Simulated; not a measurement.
# InP: the effect of functional

The system is InP.

```
CELL_PARAMETERS angstrom
0.00000 2.80527 2.80527
2.80527 0.00000 2.80527
2.80527 2.80527 0.00000
ATOMIC_POSITIONS crystal
In 0.00000 0.00000 0.00000
P 0.50000 0.50000 0.50000
```

Measurements of this composition are mostly on another form, of space group No. 216.

The cell isn't the ideal one: volume scaled by 1.04.

Alike in all runs:

| Quantity | Value |
| --- | --- |
| Program | unnamed code |
| Task | single point |
| Potentials or basis | all-electron LAPW, scalar-relativistic |
| Basis error allowed | 0.001 eV/atom |
| k mesh | 8 × 8 × 8 |
| Occupations | fermi-dirac, width 0.05 eV |
| Spin | no spin polarisation |

```csv
functional,cutoff,pressure (GPa)
LDA,190 eV (chosen from the basis error),?
PBEsol,189 eV (chosen from the basis error),-5.7
r2SCAN,189 eV (chosen from the basis error),-4.7
```

Question: What does the run with functional LDA give?

Answer: Pressure -7.3 GPa.

Runs at the PBE level aren't shown here.

Wall-clock times with 2 atoms in the input: LDA single point, 8.2 s; PBEsol single point, 10 s; r2SCAN single point, 13 s. They ran on one thread of AMD EPYC 7R43 (Zen 3). This isn't a like-for-like benchmark. The hosts were shared with other jobs. The program was a development build.
